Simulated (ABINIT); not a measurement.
Runs of ABINIT 10.8.3 (patched build) on ZrS. Symmetry: Fm-3m, No. 225, cubic system. Conventional cell: a = 5.250 Å, b = 5.250 Å, c = 5.250 Å, α = 90.00°, β = 90.00°, γ = 90.00°. Zr (site symmetry m-3m) has 6 S at 2.62 Å as nearest neighbours. Around S (site symmetry m-3m) lie 6 Zr at 2.62 Å. 

```csv
task,level,potentials or basis,k mesh,cutoff (eV),dispersion computed by,fine-grid cutoff,mesh quality,gap on the mesh (eV),pressure (GPa),V0 of scaled cells (Å³/atom),B0 (GPa)
band structure,PBEsol,PseudoDojo NC SR PBEsol v0.4.1 standard,9 × 9 × 9,898,-,-,not flagged,none,-6.4,-,-
band structure,rPW86PBE,JTH PAW PBE v2.0,9 × 9 × 9,544,-,1088.46 eV,not flagged,none,4.8,-,-
equation of state,AM05,JTH PAW PBE v2.0,9 × 9 × 9,544,-,1088.46 eV,not flagged,-,-,(b),147
band structure,BLYP,JTH PAW PBE v2.0,9 × 9 × 9,544,-,1088.46 eV,not flagged,none,5.3,-,-
equation of state,revPBE+D4,JTH PAW PBE v2.0,9 × 9 × 9,544,dftd4 4.3.1,1088.46 eV,not flagged,-,-,(c),(d)
band structure,RPBE,JTH PAW PBE v2.0,9 × 9 × 9,544,-,1088.46 eV,not flagged,none,0.5,-,-
single point,LDA,JTH PAW LDA v2.0,4 × 4 × 4,544,-,1088.46 eV,coarse,none,(a),-,-
band structure,PBE,PseudoDojo NC SR PBE v0.5 standard,9 × 9 × 9,898,-,-,not flagged,none,-1.6,-,-
equation of state,rPW86PBE,JTH PAW PBE v2.0,9 × 9 × 9,544,-,1088.46 eV,not flagged,-,-,18.80,118
single point,PBE,JTH PAW PBE v2.0,12 × 12 × 12,544,-,1088.46 eV,not flagged,none,-1.9,-,-
```

Alike in all rows: no spin polarisation; cell as given; smearing fermi-dirac 0.05 eV.

**Question.** Estimate the missing entries.

**Answer.** (a) -9.6; (b) 17.16; (c) 17.31; (d) 142.

Caveats: some runs use coarse meshes; the PAW data sets were made with another functional, which shifts forces and pressure a little (some runs); pressures at fixed basis lie under the slope of the energies (some runs).

A k mesh can miss the band edges, and the runs leave out spin-orbit coupling on Zr.

A gap of «none» marks a metal or a gap under the smearing width.

Timing: 10 timed runs behind this (inputs of 2 atoms) needed 3.1 s to 2.1 min of wall time each (median 81 s), on one thread of Arm Neoverse V1 or Arm Neoverse V2. Among them: LDA single point, 3.1 s; RPBE band structure, 49 s; BLYP band structure, 63 s; revPBE+D4 equation of state, 99 s; rPW86PBE equation of state, 1.8 min; PBE band structure, 2.1 min. Launch command of the longest: `abinit run.abi > log 2>&1`. The times give a sense of scale, and aren't a controlled comparison. The hosts were shared with other jobs.
